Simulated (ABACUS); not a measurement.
# MnO: equation of state with PBEsol

Crystal: MnO.

```
CELL_PARAMETERS angstrom
0.00000 2.22391 2.22391
2.22391 0.00000 2.22391
2.22391 2.22391 0.00000
ATOMIC_POSITIONS crystal
Mn 0.00000 0.00000 0.00000
O 0.50000 0.50000 0.50000
```

The cell is a database's computed one.

```
Program                                       : ABACUS 3.10.1
Task                                          : equation of state
Functional                                    : PBEsol
Potentials or basis                           : PseudoDojo NC SR 0.4.1 PBEsol standard
Cutoff                                        : 1320 eV
Density cutoff                                : 5279 eV
Basis                                         : plane waves
k mesh                                        : 8 × 8 × 8
Occupations                                   : fermi-dirac, width 0.05 eV
Spin                                          : collinear spin, ferromagnetic start
Starting moments                              : [4.0, 0.0] μB
Radial cutoff of the potentials (pseudo_rcut) : 7 bohr
SCF threshold on the density                  : 1e-08
Max SCF steps                                 : 100
Eigensolver                                   : dav
Mixing                                        : broyden
Mixing share                                  : 0.4
Symmetry key                                  : 1
```

```json
{"Equilibrium volume": "10.17 Å³/atom (rough: see the caveat)", "Bulk modulus": "71 GPa (rough)"}
```

Energy against volume, from the lowest point:
```
volume (Å³/atom)  energy (meV/atom)
          10.339               0.00
          10.779               8.17
          11.219              26.68
          11.659              56.03
```

All runs of the series together: 110 s on 4 threads of Intel(R) Xeon(R) Platinum 8259CL CPU @ 2.50GHz (Skylake/Cascade Lake), with other jobs on the host.

Caveat: the fit is doubtful: noisy points or a state that changes with volume; the minimum lies near or beyond the end of the volumes run.
